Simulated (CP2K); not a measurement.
Crystal: TaRu.

```xyz
2
Lattice="3.1870 0.0000 0.0000 0.0000 3.1870 0.0000 0.0000 0.0000 3.1870" Properties=species:S:1:pos:R:3 pbc="T T T"
Ta    1.5935    1.5935    1.5935
Ru    0.0000    0.0000    0.0000
```

Base run:

| Quantity | Value |
| --- | --- |
| Program | CP2K 2026.2 |
| Functional | PBEsol |
| Potentials or basis | POTENTIAL_UZH Ta GTH-PBE-q13, Ru GTH-PBE-q16; TZVP-MOLOPT-PBE-GTH basis |
| Density cutoff | 9184 eV |
| k mesh | 8 × 8 × 8 |
| Occupations | fermi-dirac, width 0.05 eV |
| Spin | no spin polarisation |

Its results: band gap on the k mesh none (metal or under the smearing width); pressure -10.1 GPa.

Q: After a change of settings the same cell gave: band gap on the k mesh none (metal or under the smearing width); pressure -28.5 GPa. Which change was it?
A. functional from PBEsol to HLE17
B. functional from PBEsol to PBE
C. functional from PBEsol to AM05
D. functional from PBEsol to HLE16

A: A.

Caveats: the potentials were made for another functional, which shifts forces and pressure; spin-orbit coupling is left out, which moves the levels of the heavy elements; the basis of atomic orbitals isn't converged, which shifts pressures, moduli and gaps; the potentials were made for a functional far from this one (some runs).

Run times: 7 timed runs behind this (inputs of 2 atoms) needed 63 s to 2.6 min of wall time each (median 66 s), on one thread of Intel Xeon Platinum 8488C (Sapphire Rapids). For example: PBE single point, 63 s; HLE16 single point, 65 s; PBEsol band structure, 66 s; AM05 single point, 69 s; HLE17 band structure, 2.6 min. This isn't a like-for-like benchmark. The hosts were shared with other jobs, which can slow a run.
